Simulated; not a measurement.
# Notes on Ba$_{2}$MnMoO$_{6}$

```
CELL_PARAMETERS angstrom
0.00000 4.12880 4.12880
4.12880 0.00000 4.12880
4.12880 4.12880 0.00000
ATOMIC_POSITIONS crystal
Mn 0.00000 0.00000 0.00000
O 0.73570 0.26430 0.26430
O 0.26430 0.73570 0.26430
O 0.26430 0.73570 0.73570
O 0.73570 0.26430 0.73570
O 0.26430 0.26430 0.73570
O 0.73570 0.73570 0.26430
Mo 0.50000 0.50000 0.50000
Ba 0.25000 0.25000 0.25000
Ba 0.75000 0.75000 0.75000
```

The numbers come from plane-wave PAW DFT: PBE, spin-orbit coupling, 420 eV, 7×7×7 Γ-centred k points, methfessel-paxton occupations (width 0.1315 eV). Nothing was relaxed.

The state carries no moments; the state need not be the lowest.

Q: Where is the largest force?

A: The largest is on O7 (and as large on other atoms): 1.36 eV/Å, components (0.00, 0.00, 1.36). It makes 180° with the line to a nearest neighbour, Mo8 at 1.95 Å, pointing away from it.

Q: What does the stress say?

A: The pressure is -8.4 GPa (compression positive), so with the atoms held at these fractions the cell would first shrink; the forces are large, so a full relaxation may end otherwise.

Q: What happens at the Fermi level?

A: It is a metal, with about 7.5 states/eV a cell as the mean within 0.25 eV of the Fermi level, mostly Mn d (82 %) and O p (15 %).

Q: How is the charge shared?

A: Bader charges in e: Ba +1.58, Mn +1.38, Mo +2.57, O -1.18. In the mean Mo gives up most and O takes most.

Origin: a database entry at a rescaled volume. Caveats: started without moments under time reversal, so no moment could form; the Fermi level lies in a narrow band between gaps, which spin or distortion may split; correlation that this level lacks may open a gap in such a compound.

The run behind this (10 atoms in its input) took 40 s (wall time) on 4 threads (processor not recorded). The program was a development build.
